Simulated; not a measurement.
**Response of LiHPd to small distortions**

```yaml
crystal:
  lattice:
    - [2.77947, 0.00000, 0.00000]
    - [0.00000, 2.77947, 0.00000]
    - [0.00000, 0.00000, 3.90432]
  atoms:
    - { symbol: Li, position: [0.50000, 0.50000, 0.50000] }
    - { symbol: H, position: [0.50000, 0.50000, 0.00000] }
    - { symbol: Pd, position: [0.00000, 0.00000, 0.00000] }
```

Atoms are numbered in the order listed.

The cell is the one relaxed in the Materials Project (mp-1018133), not relaxed further here; entries there can be hypothetical.

Spin polarisation is left out, and whether a magnetic state lies lower isn't shown here.

Level of theory: DFT, LDA, all-electron PAW with datasets made for the crystal, scalar-relativistic.

Numerical set-up: a Γ-centred 15×15×11 k mesh, Fermi–Dirac smearing of 0.03 eV, cutoff 320 eV (chosen by the program for this cell), no spin polarisation.

The unchanged cell is at -5.15 GPa.

In a metal, stresses and small energies carry noise from the k mesh.

x, y and z are the Cartesian axes of the cell as listed; fractional coordinates follow a strain, and an engineering shear is twice the off-diagonal strain component.

(1) One change gave: energy change under 1 meV/atom; stress change (xx, yy, zz, yz, xz, xy) 0.01, 0.01, 0.00, 0.00, 0.00, 0.25 GPa, compression positive. Which change was it?
A. xy engineering shear strain of -1 %
B. atom 2 (H) moved by (0.0000, 0.0000, 0.0800) Å
C. z strained by -2 % at fixed volume

Answers

(1) A. For z strained by -2 % at fixed volume: energy change +7 meV/atom; stress change (xx, yy, zz, yz, xz, xy) -2.40, -2.40, 1.21, 0.00, 0.00, 0.00 GPa, compression positive. For atom 2 (H) moved by (0.0000, 0.0000, 0.0800) Å: energy change +4 meV/atom; stress change (xx, yy, zz, yz, xz, xy) -0.10, -0.10, 0.20, 0.00, 0.00, 0.00 GPa, compression positive; change of the force on H2 (0.000, 0.000, -0.290) eV/Å.

Time and hardware: 4 timed runs behind this (inputs of 3 atoms) took 19 to 86 s of wall time each, on one thread of Intel Xeon at 2.5 GHz (Skylake/Cascade Lake), where recorded. Launch command of the longest: `dft run input.yaml --threads 1 --pin off --max-ram 4096MiB --backend cpu --events-out ev --progress --plain --runs-dir out`. Some hosts were shared with other jobs. The program was a development build.
